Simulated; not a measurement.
Method: DFT PBE, scalar-relativistic, plane waves, PAW. All cells share a 420 eV cutoff and Γ-centred k meshes spaced at most about 0.3 Å⁻¹ (about 0.25 or finer for metals, 2π included). No spin polarisation.

These are static total energies at zero pressure.

Two relaxed structures of Ti3AlC2:

1.

```
Ti Al C
1.0
     4.06115    0.00000    0.00000
     0.00000    4.06115    0.00000
     0.00000    0.00000    7.06763
Ti Al C
3 1 2
Direct
  0.00000 0.00000 0.63694
  0.00000 0.00000 0.36306
  0.50000 0.50000 0.00000
  0.00000 0.00000 0.00000
  0.50000 0.00000 0.00000
  0.00000 0.50000 0.00000
```

2.

```
Ti Al C
1.0
     2.35891    1.36192    5.10955
    -2.35891    1.36192    5.10955
     0.00000   -2.72383    5.10955
Ti Al C
3 1 2
Direct
  0.50000 0.50000 0.00000
  0.00000 0.50000 0.50000
  0.50000 0.00000 0.50000
  0.50000 0.50000 0.50000
  0.95477 0.95477 0.95477
  0.04523 0.04523 0.04523
```

Problem. Which would you expect to be lower, and how large is the difference?

Solution. Cell 2 is lower, by 292 meV/atom. Cell 1 has space group P4/mmm (No. 123), 19.4 Å³/atom and no gap on its mesh; cell 2 has space group R-3m (No. 166), 16.4 Å³/atom and no gap. Counting C atoms around Al and Ti (those within 1.25 times the shortest such distance or 1.15 times the sum of covalent radii; the shortest distance is added where it is long for a bond; a slash parts the counts of unlike sites), cell 1 has Ti 4/4 from 3.3 Å, Al 4 and cell 2 has Ti 4, Al 6 from 3.3 Å. Cell 2 holds C–C pairs (shortest 1.39 Å); in cell 1 the shortest C–C distance is 2.87 Å. The denser one is the lower, and pressure would at first widen the difference. Even the lower one lies +0.90 eV/atom against the reference forms of the elements (uncorrected), so neither is stable at this level. In cell 1, around Ti on a site of symmetry 4mm lie 1 Ti at 1.94 Å and 1 Al at 2.57 Å; Al has 4 C at 2.03 Å, 2 Ti at 2.57 Å and 4 Ti at 2.87 Å; around C lie 2 Al at 2.03 Å and 2 Ti at 2.03 Å; 1 more site not described. In cell 2, Ti has 4 Ti at 2.36 Å, 4 C at 2.46 Å and 2 Al at 2.90 Å; Al is surrounded by 6 Ti at 2.90 Å and 6 C at 3.30 Å; around C lie 1 C at 1.39 Å, 6 Ti at 2.46 Å and 3 Al at 3.30 Å. Both come from invented guesses. The lowest form computed isn't among them: it has the MAX phase (312) type, space group P6_3/mmc (No. 194), 12.8 Å³/atom, is reached from a cell as deposited in COD and lies 1.68 eV/atom below the best shown.

Cells relaxed within their symmetry can be saddle points. Some structure types and database cells were kept out of the candidates from the start, so a known form may be missing.

The 292 meV/atom separates two poor bonding arrangements and says little about real Ti3AlC2. In cell 1 carbon lies in flat sheets with Al and one third of the Ti, while the remaining Ti forms pairs at 1.94 Å, far shorter than contacts in titanium metal and with no close carbon. Cell 2 instead joins carbon into C₂ units whose 1.39 Å bond indicates multiple-bond character, but its Ti–C contacts of 2.46 Å are long for a carbide. The C–C bond and the denser packing probably account for its advantage, though the total energies don't separate the two contributions.

The MAX phase avoids both compromises: isolated carbon sits in Ti octahedra, where strong Ti 3d–C 2p bonding is combined with metallic Ti–Al bonding between the carbide slabs. Its 1.68 eV/atom advantage puts it below the elements, in keeping with the compound's known existence. The positive formation energies therefore reflect the trial structures, not the composition.
